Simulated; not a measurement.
ScAl: ideal fracture toughness from elastic constants and surface energies

Plane-wave DFT with scalar-relativistic PAW potentials. The crystal relaxes under PBE to Pm-3m with a = 3.379 Å, 19.29 Å³/atom. No spin polarisation. Whether it is the stable form of this composition wasn't checked.

Elastic constants with relaxed ions (PBEsol, cell Pm-3m with a = 3.348 Å, 420 eV, 12×12×12 k points) give Hill averages B = 80 GPa, G = 41 GPa, E = 105 GPa and ν = 0.281. Slabs with like faces (PBE) give, in J/m²:
```csv
"face, outer plane",planes,as cut,relaxed
(110) ScAl,5,1.33,1.31
(211) ScAl,8,1.49,1.38
```

Q: Estimate the Griffith toughness for cleavage on the cheapest of these faces, and the stress that breaks a crystal with an inner crack of half-length 1 μm.

A: The cheapest face computed is (110) ScAl, γ = 1.31 J/m². A crack makes two faces, so G_c = 2γ = 2.61 J/m². In plane strain K_Ic = √(2γE/(1 − ν²)) = 0.55 MPa √m (0.55 with the unrelaxed γ). With σ_f = K_Ic/√(πa) and a = 1 μm the crystal breaks at 308 MPa. The estimate takes isotropic averages for a single crystal and only the faces computed, and it counts no plastic work. Zener's ratio is 8.52, so the isotropic E is rough for this face. The slab has 5 planes, so γ still depends on its thickness. Pugh's ratio G/B = 0.51 is near the rule of thumb of 0.57 and decides nothing.

Timing: 8 of the runs behind this (inputs of 2 to 16 atoms) needed 4.5 s to 9.8 min of wall time each (median 77 s), on 1 to 2 threads of various AMD EPYC, Arm Neoverse and Intel Xeon processors. The hosts were shared with other jobs. The program was a development build.
